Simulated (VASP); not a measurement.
SiRh:

```
Si Rh
1.0
     5.54853    0.00000    0.00000
     0.00000    3.08801    0.00000
     0.00000    0.00000    6.38820
Si Rh
4 4
Direct
  0.18388 0.25000 0.44357
  0.81612 0.75000 0.55643
  0.68388 0.25000 0.05643
  0.31612 0.75000 0.94357
  0.00210 0.25000 0.79725
  0.99790 0.75000 0.20275
  0.50210 0.25000 0.70275
  0.49790 0.75000 0.29725
```

The cell comes from a database or a generator and needn't be the stable form of this composition.

- Program: VASP 6.6.1
- Task: relaxation of cell and atoms
- Functional: PBE
- Dispersion: D3(BJ)
- Potentials or basis: VASP PAW PBE potentials, release 64 (Si, Rh_pv)
- Cutoff: 600 eV
- k mesh: 6 × 12 × 6
- Occupations: gaussian, width 0.1 eV
- Spin: no spin polarisation

At the start: pressure -2.9 GPa; volume 13.68 Å³/atom.

How do energy, volume and symmetry change on relaxing?

Over 13 steps the energy falls by 2.6 meV/atom and the volume is 13.46 Å³/atom (-1.6 %); space group Pnma (No. 62, to 0.05 Å).

The path:
```
step  energy change (eV)  largest force (eV/Å)  pressure (GPa)  volume (Å³)
   1              0.0000                0.1045           -2.88       109.45
   2              0.0202                0.1468            5.27       105.61
   3             -0.0148                0.1235            0.19       107.91
   4             -0.0191                0.0440            0.06       107.81
   5             -0.0198                0.0498            0.01       107.75
   6             -0.0204                0.0309           -0.04       107.74
   7             -0.0206                0.0265           -0.10       107.74
   8             -0.0207                0.0078            0.21       107.59
   9             -0.0207                0.0120            0.10       107.64
  10             -0.0207                0.0090           -0.09       107.73
  11             -0.0207                0.0058            0.01       107.68
  12             -0.0207                0.0056            0.00       107.69
  13             -0.0208                0.0022           -0.01       107.69
```

Final structure:
```
Si Rh
1.0
     5.53851    0.00000    0.00000
     0.00000    3.04571    0.00000
     0.00000    0.00000    6.38398
Si Rh
4 4
Direct
  0.18407 0.25000 0.44499
  0.81593 0.75000 0.55501
  0.68407 0.25000 0.05501
  0.31593 0.75000 0.94499
  0.00330 0.25000 0.79837
  0.99670 0.75000 0.20163
  0.50330 0.25000 0.70163
  0.49670 0.75000 0.29837
```

Caveat: pairwise dispersion overbinds metals, which lowers pressure and volume.

Timing: the PBE+D3(BJ) cell relaxation behind this (8 atoms in its input) took 64 min of wall time on one MPI rank of Intel Xeon Platinum 8259CL (Skylake/Cascade Lake). The command was `mpirun -np 1 vasp_std > vasp.out`. The host was shared with other jobs, which can slow a run.
